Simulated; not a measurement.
# LiAl3: a tetragonal deformation path

An exercise on one series of results from a longer session: the logs are not shown, and one member is left open.

Computed with an electronic-structure code (DFT PBEsol, scalar-relativistic, plane waves, PAW, unless a step's input says otherwise).

1 further run of the same task is left out (set aside as unsound or not needed).

### The starting structure

It takes space group I4/mmm (No. 139, tetragonal). The conventional cell has a = 4.003 Å, b = 4.003 Å, c = 7.970 Å, α = 90.00°, β = 90.00°, γ = 90.00°. Li (site symmetry 4/mmm) has 12 Al at 2.82 to 2.83 Å as nearest neighbours. Al (site symmetry -4m2) has 4 Li at 2.82 Å and 8 Al at 2.82 to 2.83 Å as nearest neighbours. Al (site symmetry 4/mmm) is surrounded by 8 Al at 2.82 Å and 4 Li at 2.83 Å.

Coordinates:

```cif
data_structure
_symmetry_space_group_name_H-M 'P 1'
_symmetry_Int_Tables_number 1
_cell_length_a 4.8882
_cell_length_b 4.8882
_cell_length_c 4.8882
_cell_angle_alpha 131.655
_cell_angle_beta 131.655
_cell_angle_gamma 70.775
_cell_volume 63.87
loop_
_atom_site_label
_atom_site_type_symbol
_atom_site_fract_x
_atom_site_fract_y
_atom_site_fract_z
_atom_site_occupancy
Li1 Li 0.00000 0.00000 0.00000 1
Al1 Al 0.75000 0.25000 0.50000 1
Al2 Al 0.25000 0.75000 0.50000 1
Al3 Al 0.50000 0.50000 0.00000 1
```

The structure comes from the Materials Project (structure only).

The first run:

(A quick probe on a coarse mesh, which set the mesh and smearing, is not shown.)

input.yaml reads:

```yaml
crystal:
  lattice:
    - [-2.00164816, 2.00164816, 3.98510402]
    - [2.00164816, -2.00164816, 3.98510402]
    - [2.00164816, 2.00164816, -3.98510402]
  atoms:
    - { symbol: Li, position: [0.0, 0.0, 0.0] }
    - { symbol: Al, position: [0.75, 0.25, 0.5] }
    - { symbol: Al, position: [0.25, 0.75, 0.5] }
    - { symbol: Al, position: [0.5, 0.5, 0.0] }
basis:
  ecutwfc: 420
kpoints:
  mp_grid: { grid: [14, 14, 14] }
hamiltonian:
  xc: pbesol
scf:
  occupations: { method: gaussian, width: 0.1 }
output:
  forces: true
  stress: true
  eigenvalues: true
relax:
  adjacent_minimum: "off"
  f_tol: 0.005
  max_steps: 80
  cell: { stress_tol: 0.05 }
```

Steps of the session up to this table: The relaxation; The reference: the undisturbed cell on the scan's mesh; ρ = 0.850; At ρ = 1.200; Point ρ = 0.920; ρ = 1.100.

One of the session's tables, all rows but one given; the rest of the session is left out.

It belongs to the step «The scan collected». 

| ρ | ΔE (meV/atom) | pressure (GPa) |
| --- | --- | --- |
| 0.850 | 47.6 | 0.3 |
| 0.920 | 15.5 | 0.1 |
| 1.000 | 0.0 | 0.0 |
| 1.100 | ? | ? |
| 1.200 | 77.5 | 1.4 |

**Question.** Estimate the row for ρ = 1.100.

Worked estimate for «ΔE (meV/atom)». A straight line through the neighbours (1.000, 0.0) and (1.200, 77.5) gives 0.0 + (77.5 − 0.0) × (1.100 − 1.000) / (1.200 − 1.000) = 38.8; a parabola fitted to 3 rows on both sides gives 18.0.

The run gave: ΔE (meV/atom): 20.1; pressure (GPa): 0.4. In «ΔE (meV/atom)» the line misses by +18.7 and the parabola by -2.1.

Wall-clock times with 4 atoms in the input, where recorded: PBEsol single point (6 runs), 2.6 to 21 s each; PBEsol cell relaxation, 64 s. They ran on one thread of Arm Neoverse N1 (where recorded). Launch command of the longest: `dft run input.yaml --threads 1 --pin off --max-ram 3072MiB --backend cpu --events-out ev --progress --plain --runs-dir out`. This isn't a like-for-like benchmark. Some hosts were shared, and the program was a development build.
